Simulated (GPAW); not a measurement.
## GaN in GPAW: the effect of dispersion

GaN:

```
Ga N
1.0
     0.00000    2.25350    2.25350
     2.25350    0.00000    2.25350
     2.25350    2.25350    0.00000
Ga N
1 1
Direct
  0.00000 0.00000 0.00000
  0.25000 0.25000 0.25000
```

The cell is a database's computed one.

Alike in all runs:

- Program: GPAW 26.7.0
- Task: relaxation of cell and atoms
- Functional: PBEsol
- Potentials or basis: PAW data sets generated in the run's folder for this functional
- Cutoff: 800 eV
- Basis: pw
- k mesh: 10 × 10 × 10
- Occupations: fermi-dirac, width 0.05 eV
- Spin: no spin polarisation

Each run relaxes the cell or the atoms first.

```csv
dispersion,gap on the mesh (eV),relaxed volume (Å³/atom)
none,?,?
D3,1.67,11.66
D3(BJ),1.68,11.63
D3(BJ)-ATM,1.67,11.66
D4,1.69,11.63
```

**Question.** What does the run with dispersion none give?

**Answer.** gap on the mesh 1.59 eV; relaxed volume 11.79 Å³/atom.

Caveats: the data sets keep Ga 3d, Li 1s and Be 1s frozen, and some such compounds lay over 1.5 % in volume off other programs; the real-space grid changes only in steps as the cell moves.

Cost: 5 timed runs behind this (inputs of 2 atoms) took 40 to 81 s of wall time each (median 40 s), on one thread of Arm Neoverse V1. Of these: PBEsol+D3(BJ) cell relaxation, 40 s; PBEsol+D3 cell relaxation, 40 s; PBEsol cell relaxation, 40 s; PBEsol+D4 cell relaxation, 81 s. This isn't a like-for-like benchmark. The hosts were shared, so the times are rough.
